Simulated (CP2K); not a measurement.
Runs of CP2K 2026.2 on TiAs. Symmetry: P6_3/mmc, No. 194, hexagonal system. The conventional cell has a = 3.680 Å, b = 3.680 Å, c = 6.024 Å, α = 90.00°, β = 90.00°, γ = 120.00°. As (site symmetry -6m2) is surrounded by 6 Ti at 2.60 Å. Ti (site symmetry -3m) is surrounded by 6 As at 2.60 Å. The cell is a database's computed one.

```tsv
level	potentials or basis	smearing	EPS_DEFAULT	NGRIDS	points a segment of the path (NPOINTS)	bands added on the path	MPI ranks	gap on the mesh (eV)	pressure (GPa)
r2SCAN	POTENTIAL_UZH As GTH-SCAN-q5, Ti GTH-SCAN-q12; TZVP-MOLOPT-SCAN-GTH basis	fermi-dirac 0.01 eV	1.0E-10	4	10	4	3	none	-0.7
r2SCAN	POTENTIAL_UZH As GTH-SCAN-q5, Ti GTH-SCAN-q12; TZVP-MOLOPT-SCAN-GTH basis	fermi-dirac 0.0259 eV	1.0E-10	5	8	4	-	none	-0.7
r2SCAN	POTENTIAL_UZH As GTH-SCAN-q5, Ti GTH-SCAN-q12; TZVP-MOLOPT-SCAN-GTH basis	fermi-dirac 0.0259 eV	1.0E-9	5	8	4	4	none	-0.7
TASK	POTENTIAL_UZH As GTH-SCAN-q5, Ti GTH-SCAN-q12; TZVP-MOLOPT-SCAN-GTH basis	fermi-dirac 0.0259 eV	1.0E-10	4	10	6	3	none	4.4
LDA	GTH_POTENTIALS As GTH-PADE-q5, Ti GTH-PADE-q12; TZVP-MOLOPT-PBE-GTH basis	fermi-dirac 0.1 eV	1.0E-10	4	8	2	-	none	-6.3
SCAN	POTENTIAL_UZH As GTH-SCAN-q5, Ti GTH-SCAN-q12; TZVP-MOLOPT-SCAN-GTH basis	fermi-dirac 0.01 eV	1.0E-9	5	6	4	3	none	-1.0
LDA	GTH_POTENTIALS As GTH-PADE-q5, Ti GTH-PADE-q12; TZVP-MOLOPT-PBE-GTH basis	fermi-dirac 0.05 eV	1.0E-10	5	6	4	4	none	(a)
```

Alike in all rows: task band structure; no spin polarisation; cell as given; k mesh 8 × 8 × 5.

Problem. Estimate the missing entries.

Solution. (a) -6.4.

Caveats: the basis of atomic orbitals isn't converged, which shifts pressures, moduli and gaps; the potentials were made for another functional, which shifts forces and pressure (some runs).

A k mesh can miss the band edges, and the runs leave out spin-orbit coupling on As.

A gap of «none» marks a metal or a gap under the smearing width.

Not every run made on this cell is shown here.

Wall-clock times with 4 atoms in the input: LDA band structure (2 runs), 21 to 58 s each on 1 to 4 threads or MPI ranks; SCAN band structure, 87 s on 3 MPI ranks; r2SCAN band structure (3 runs), 42 s to 2.8 min each on 1 to 4 threads or MPI ranks; TASK band structure, 2.1 min on 3 MPI ranks. They ran on Arm Neoverse V1 or Arm Neoverse V2. Launch command of the longest: `OMP_NUM_THREADS=1 cp2k.psmp -i tias_bands.inp -o tias_bands.out`. Each time covers all that its run computed. The hosts were shared with other jobs.
